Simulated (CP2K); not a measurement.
Wanted: the native input for a CP2K 2026.2 run.

```yaml
Task: relaxation of cell and atoms
Functional: RPBE
Dispersion: D3(BJ)
Potentials_or_basis: POTENTIAL_UZH Hg GTH-PBE-q12, Te GTH-PBE-q6; DZVP-MOLOPT-PBE-GTH basis
Density_cutoff: 6123 eV
k_mesh: 6 × 6 × 6
Occupations: fermi-dirac, width 0.05 eV
Spin: no spin polarisation
SCF_solver: diagonalisation with k points
Quickstep_method: GPW
EPS_DEFAULT: 1.0E-9
EPS_SCF: 1.0E-6
MAX_SCF: 100
SCF_GUESS: ATOMIC
Mesh_centred_on_Gamma: yes
CHOLESKY: OFF
EPS_EIGVAL: 1.0E-7
MIXING_METHOD: BROYDEN_MIXING
MIXING_ALPHA: 0.4
NBUFFER: 8
NGRIDS: 4
EXTRAPOLATION: USE_PREV_P
Basis_sets: Hg DZVP-MOLOPT-PBE-GTH-q12, Te DZVP-MOLOPT-PBE-GTH-q6
Potentials: Hg GTH-PBE-q12 of POTENTIAL_UZH, Te GTH-PBE-q6 of POTENTIAL_UZH
D3_from_the_s-dftd3_library_D3_REFERENCE_CODE: yes
ADDED_MOS: "[10]"
Optimiser: BFGS
Most_steps: 40
KEEP_SPACE_GROUP: yes
Force_threshold_eV/A: 0.03 eV/Å
PRESSURE_TOLERANCE_bar: 200 bar
Target_pressure_GPa: 0 GPa
REL_CUTOFF_Ry: 60 Ry
MIXING_BETA_1/bohr: 1.5 1/bohr
CUTOFF_of_the_grids: 450 Ry
Cutoff_radius_of_the_dispersion_sum_A: 20
```

HgTe (Coloradoite):

```
Hg Te
1.0
     4.54599    0.00000    0.00000
     2.27299    3.93694    0.00000
     2.27299    1.31231    3.71178
Hg Te
1 1
Direct
  0.00000 0.00000 0.00000
  0.75000 0.75000 0.75000
```

These files were run (other wordings do the same):

hgte_vcrelax.inp

```
&GLOBAL
  PROJECT hgte_vcrelax
  RUN_TYPE CELL_OPT
  PRINT_LEVEL LOW
&END GLOBAL
&FORCE_EVAL
  METHOD QS
  STRESS_TENSOR ANALYTICAL
  &DFT
    BASIS_SET_FILE_NAME BASIS_MOLOPT_UZH
    POTENTIAL_FILE_NAME POTENTIAL_UZH
    &MGRID
      CUTOFF 450
      REL_CUTOFF 60
      NGRIDS 4
    &END MGRID
    &QS
      METHOD GPW
      EPS_DEFAULT 1.0E-9
      EXTRAPOLATION USE_PREV_P
    &END QS
    &KPOINTS
      SCHEME MONKHORST-PACK 6 6 6
      GAMMA_CENTERED T
    &END KPOINTS
    &SCF
      SCF_GUESS ATOMIC
      EPS_SCF 1.0E-6
      MAX_SCF 100
      ADDED_MOS 10
      CHOLESKY OFF
      EPS_EIGVAL 1.0E-7
      &DIAGONALIZATION ON
        ALGORITHM STANDARD
      &END DIAGONALIZATION
      &MIXING ON
        METHOD BROYDEN_MIXING
        ALPHA 0.4
        BETA 1.5
        NBUFFER 8
      &END MIXING
      &SMEAR ON
        METHOD FERMI_DIRAC
        ELECTRONIC_TEMPERATURE [K] 580.226
      &END SMEAR
    &END SCF
    &XC
      &XC_FUNCTIONAL
        &GGA_X_RPBE
        &END GGA_X_RPBE
        &GGA_C_PBE
        &END GGA_C_PBE
      &END XC_FUNCTIONAL
      &VDW_POTENTIAL
        POTENTIAL_TYPE PAIR_POTENTIAL
        &PAIR_POTENTIAL
          TYPE DFTD3(BJ)
          REFERENCE_FUNCTIONAL RPBE
          PARAMETER_FILE_NAME dftd3.dat
          R_CUTOFF 20
          D3_REFERENCE_CODE T
        &END PAIR_POTENTIAL
      &END VDW_POTENTIAL
    &END XC
    &PRINT
      &KPOINTS ON
      &END KPOINTS
      &MULLIKEN ON
        &EACH
          CELL_OPT 0
        &END EACH
        ADD_LAST NUMERIC
      &END MULLIKEN
      &MO ON
        ENERGIES T
        OCCUPATION_NUMBERS T
        &EACH
          QS_SCF 0
          CELL_OPT 0
        &END EACH
        ADD_LAST NUMERIC
      &END MO
    &END PRINT
  &END DFT
  &SUBSYS
    &CELL
      A 4.5459894962 0.0000000000 0.0000000000
      B 2.2729947481 3.9369423891 0.0000000000
      C 2.2729947481 1.3123141297 3.7117848806
      PERIODIC XYZ
    &END CELL
    &COORD
      SCALED
      Hg  0.0000000000 0.0000000000 0.0000000000
      Te  0.7500000000 0.7500000000 0.7500000000
    &END COORD
    &KIND Hg
      BASIS_SET DZVP-MOLOPT-PBE-GTH-q12
      POTENTIAL GTH-PBE-q12
    &END KIND
    &KIND Te
      BASIS_SET DZVP-MOLOPT-PBE-GTH-q6
      POTENTIAL GTH-PBE-q6
    &END KIND
    &PRINT
      &ATOMIC_COORDINATES ON
      &END ATOMIC_COORDINATES
      &CELL ON
      &END CELL
      &SYMMETRY ON
      &END SYMMETRY
    &END PRINT
  &END SUBSYS
  &PRINT
    &FORCES ON
    &END FORCES
    &STRESS_TENSOR ON
    &END STRESS_TENSOR
  &END PRINT
&END FORCE_EVAL
&MOTION
  &CELL_OPT
    OPTIMIZER BFGS
    MAX_ITER 40
    MAX_FORCE [eV*angstrom^-1] 0.03
    RMS_FORCE [eV*angstrom^-1] 0.03
    MAX_DR 1.0E-2
    RMS_DR 1.0E-2
    EXTERNAL_PRESSURE [bar] 0.0
    PRESSURE_TOLERANCE [bar] 200
    KEEP_SPACE_GROUP T
  &END CELL_OPT
  &PRINT
    &TRAJECTORY ON
    &END TRAJECTORY
    &CELL ON
    &END CELL
    &FORCES ON
    &END FORCES
    &STRESS ON
    &END STRESS
    &RESTART OFF
    &END RESTART
    &RESTART_HISTORY OFF
    &END RESTART_HISTORY
  &END PRINT
&END MOTION
```

Potentials or basis: POTENTIAL_UZH Hg GTH-PBE-q12, Te GTH-PBE-q6; DZVP-MOLOPT-PBE-GTH basis.

Run with:

```sh
$ OMP_NUM_THREADS=1 cp2k.psmp -i hgte_vcrelax.inp -o hgte_vcrelax.out
```

Results of the run:

```
Relaxed volume                         : 31.66 Å³/atom
Relaxed cell                           : a = 4.490 Å, b = 4.490 Å, c = 4.490 Å, α = 59.44°, β = 59.58°, γ = 59.58°
Space group after relaxing (to 0.05 Å) : R3m (No. 160)
Energy gained by relaxing              : 12.1 meV/atom
Ionic steps                            : 6
Pressure after relaxing                : 0.0 GPa
Band gap on the k mesh                 : none (metal or under the smearing width)
Mulliken charges                       : Hg -0.12; Te +0.12 e
```

Caveat: Mulliken charges move with the basis; the potentials were made for another functional, which shifts forces and pressure; the basis of atomic orbitals isn't converged, which shifts pressures, moduli and gaps; the run breaks the cell's symmetry a little; pairwise dispersion overbinds metals, which lowers pressure and volume.

Wall time 79 s on 1 thread of Arm Neoverse V1, on a shared host, peak memory 0.34 GiB.
